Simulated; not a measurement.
Crystal: EuGe3Pt.

```
Pt Eu Ge
1.0
    -2.23165    2.23165    5.03125
     2.23165   -2.23165    5.03125
     2.23165    2.23165   -5.03125
Pt Eu Ge
1 1 3
Direct
  0.64751 0.64751 0.00000
  0.00000 0.00000 0.00000
  0.25688 0.75688 0.50000
  0.75688 0.25688 0.50000
  0.40450 0.40450 0.00000
```

| Property | Result |
| --- | --- |
| Program | unnamed code |
| Task | relaxation of cell and atoms |
| Functional | BLYP |
| Potentials or basis | built-in PAW |
| Cutoff | 420 eV (not typed: the program's choice for these potentials) |
| k mesh | 8 × 8 × 8 |
| Occupations | fermi-dirac, width 0.05 eV |
| Spin | collinear spin, ferromagnetic start |
| Starting moments | [0.0, 7.0, 0.0, 0.0, 0.0] μB |

At the start: volume 20.05 Å³/atom.

Q: Where does the relaxation end?

A: It ends after 6 steps and the volume is 22.11 Å³/atom (+10.3 %); space group I4mm (No. 107, to 0.05 Å); moment 6.82 μB per cell.

The path:
```tsv
step	energy change (eV)	largest force (eV/Å)	volume (Å³)
1	0.0000	0.2793	100.23
2	-0.2411	0.0740	112.35
3	-0.2485	0.0276	110.88
4	-0.2489	0.0148	110.65
5	-0.2490	0.0034	110.56
6	-0.2533	0.0037	110.56
```

Final structure:
```
Pt Eu Ge
1.0
    -2.31673    2.31673    5.14986
     2.31673   -2.31673    5.14986
     2.31673    2.31673   -5.14986
Pt Eu Ge
1 1 3
Direct
  0.64837 0.64837 0.00000
  0.99910 0.99910 0.00000
  0.25689 0.75689 0.50000
  0.75689 0.25689 0.50000
  0.40451 0.40451 0.00000
```

Caveat: the plane-wave basis is chosen anew once the cell has moved, so the energies of steps on either side of that aren't comparable; the volume moved by +10 % from the deposited cell, more than functionals usually miss; without U or exact exchange the f levels are misplaced, which can close gaps and shift moments and volumes; the PAW data sets come from PBE, with cores solved anew for the run's functional, which leaves a small shift of forces and pressure.

Timing: the BLYP cell relaxation behind this (5 atoms in its input) took 3 min (wall time) on 2 threads of Intel Xeon Platinum 8488C (Sapphire Rapids), with a peak memory of 0.85 GiB. The command was `dft run input.yaml --threads 2 --pin off --max-ram 5632MiB --backend cpu --events-out ev --progress --plain --runs-dir out`. The host was shared, and the program was a development build.
